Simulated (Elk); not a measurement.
## Momentum density of BeSe (F-43m)

```
Be Se
1.0
     0.00000    2.53500    2.53500
     2.53500    0.00000    2.53500
     2.53500    2.53500    0.00000
Be Se
1 1
Direct
  0.00000 0.00000 0.00000
  0.75000 0.75000 0.75000
```

Computed, not measured; unless marked otherwise by PBEsol, all-electron APW+lo in Elk 11.2.3 with local patches, scalar-relativistic. k mesh 10×10×10, Fermi-Dirac smearing of 0.027 eV, RKmax 7.5. Cell and positions are as listed in the database, not relaxed.

The momentum density of the 18 electrons in bands (cores left out) is summed up to 8 bohr⁻¹ and integrated over planes: J(p) = ∬ ρ(p) d²p⊥, in electrons a cell per bohr⁻¹, impulse approximation, no correlation correction.

(1) What are the directional profiles (Cartesian directions)?

(2) How many electrons have |p| along the first direction under 4 bohr⁻¹, and how large is the anisotropy?

## Answers

(1) 

| p (bohr⁻¹) | J[100] | J[110] | J[111] |
| --- | --- | --- | --- |
| 0.00 | 6.002 | 6.058 | 5.942 |
| 0.25 | 5.835 | 5.791 | 5.735 |
| 0.50 | 4.997 | 4.830 | 5.023 |
| 0.75 | 3.498 | 3.710 | 3.629 |
| 1.00 | 2.132 | 2.146 | 2.180 |
| 1.25 | 1.467 | 1.405 | 1.428 |
| 1.50 | 1.240 | 1.227 | 1.216 |
| 1.75 | 1.137 | 1.139 | 1.133 |
| 2.00 | 1.067 | 1.067 | 1.067 |
| 2.25 | 1.000 | 0.998 | 0.995 |
| 2.50 | 0.927 | 0.929 | 0.921 |
| 2.75 | 0.851 | 0.854 | 0.848 |
| 3.00 | 0.772 | 0.769 | 0.776 |
| 3.25 | 0.694 | 0.692 | 0.700 |
| 3.50 | 0.619 | 0.621 | 0.621 |
| 3.75 | 0.547 | 0.549 | 0.546 |
| 4.00 | 0.482 | 0.479 | 0.478 |

(2) Twice the area under J[100] is 15.01 (the cutoff trims the planes, and the coarse grid in p adds an error of a per cent or so) of 18; the rest lies at higher momentum, in the tails that orthogonality to the cores and any tightly bound shells give, or beyond the cutoff. Against J[100], the largest difference is J[110] − J[100] near p = 0.75, 0.212, or 3.5 % of J(0).

Keep in mind: the listed cell is idealised, measured hot or off later refinements; this read-out of Elk was held against a second program or published values on a few crystals only; momentum cutoff trims the tails of tight shells.

Run time: the Elk run behind this (2 atoms in its input, one SCF iteration) took 63 s of wall time on one thread of Arm Neoverse V2. Launch command: `OMP_NUM_THREADS=1 elk`. The host was shared with other jobs, which can slow a run.
